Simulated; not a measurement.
Write a Python script for the program through its Python package that makes a comparison of functionals at one structure of SnP, space group I4mm. Settings (first run): PBEsol, PAW, the default cutoff (420 eV here), 8×8×10 k-points, Gaussian smearing of 0.05 eV. The script varies functional: pbesol, blyp, lda.

```
Sn P
1.0
    -1.91550    1.91550    2.98150
     1.91550   -1.91550    2.98150
     1.91550    1.91550   -2.98150
Sn P
1 1
Direct
  0.00000 0.00000 0.00000
  0.42800 0.42800 0.00000
```

Script `snp_xc.py`:
```python
# -*- coding: utf-8 -*-
from dataclasses import dataclass
import logging
import sys

import dft as az
from pymatgen.core import Lattice, Structure
from pymatgen.io.ase import AseAtomsAdaptor

logging.basicConfig(stream=sys.stdout, format="%(levelname)s:%(name)s:%(message)s")
logger = logging.getLogger("run")
logger.setLevel(logging.INFO)


@dataclass
class Options:
    k_length: int = 26
    smearing: str = "gaussian"
    smearing_width: float = 0.05
    tolerance: float = 1e-09


opts = Options()


def main():
    pmg_structure = Structure(
        Lattice([(-1.9155, 1.9155, 2.9815), (1.9155, -1.9155, 2.9815), (1.9155, 1.9155, -2.9815)]),
        ["Sn", "P"],
        [
            (0.0, 0.0, 0.0),
            (0.428, 0.428, 0.0),
        ],
    )
    xtal = az.Crystal.from_ase(AseAtomsAdaptor.get_atoms(pmg_structure))

    model = (
        xtal.calculation()
        .kpoints(length=opts.k_length)
        .occupations(opts.smearing, width=opts.smearing_width)
        .scf(tolerance=opts.tolerance)
    )

    rows = []
    for value in ["pbesol", "blyp", "lda"]:
        rep = model.functional(value).run(threads=1).report
        rows.append((value, rep["free_energy_ev"] / len(rep["lattice"]["sites"]), rep["n_iterations"], rep["n_kpoints"]))

    logger.info("  functional   F/atom (eV)    iterations      k-points")
    for row in rows:
        logger.info(f"{str(row[0]):>12s}  {row[1]:12.5f}  {row[2]:12d}  {row[3]:12d}")


if __name__ == "__main__":
    main()
```

```console
$ python snp_xc.py
DeckWarning: basis.ecutwfc = 420 eV, auto-derived from the records' recommended cutoffs: set by Sn (normal level)
DeckWarning: crystal.symmetry: narrowed to the stabiliser of the k-point mesh — unitary ops 8 → 2; excluded 6 operations that carry a point of the 8×8×10 mesh (shift [0, 0, 0]) off the mesh (the run samples exactly the mesh kpoints.mp_grid names, as under crystal.symmetry.detect: false, and its converged state has the [...]
INFO:run:  functional   F/atom (eV)    iterations      k-points
INFO:run:      pbesol   -3344.95935             8           186
INFO:run:        blyp   -3400.03221             7           186
INFO:run:         lda   -3302.79377             8           186
```
(Warnings from the package without file and line, shortened.)

Caveats:
- BLYP can be off by several per cent in the lattices of metals, and by several GPa in the pressure at a fixed cell.
- The mesh is modest for a metal, so energies can be off by several to tens of meV an atom and pressures by half a GPa or more; differences at equal mesh fare better.
- The structure is a deposited one; some such entries were measured under pressure or heat, so a shift against it needn't be the functional's error alone.
- Total energies of different functionals can't be compared; pressures, moments and gaps at this one structure can.
- Hardware and time: 36 s on 1 thread of Arm Neoverse V1 (shared host), peak memory 0.52 GiB.
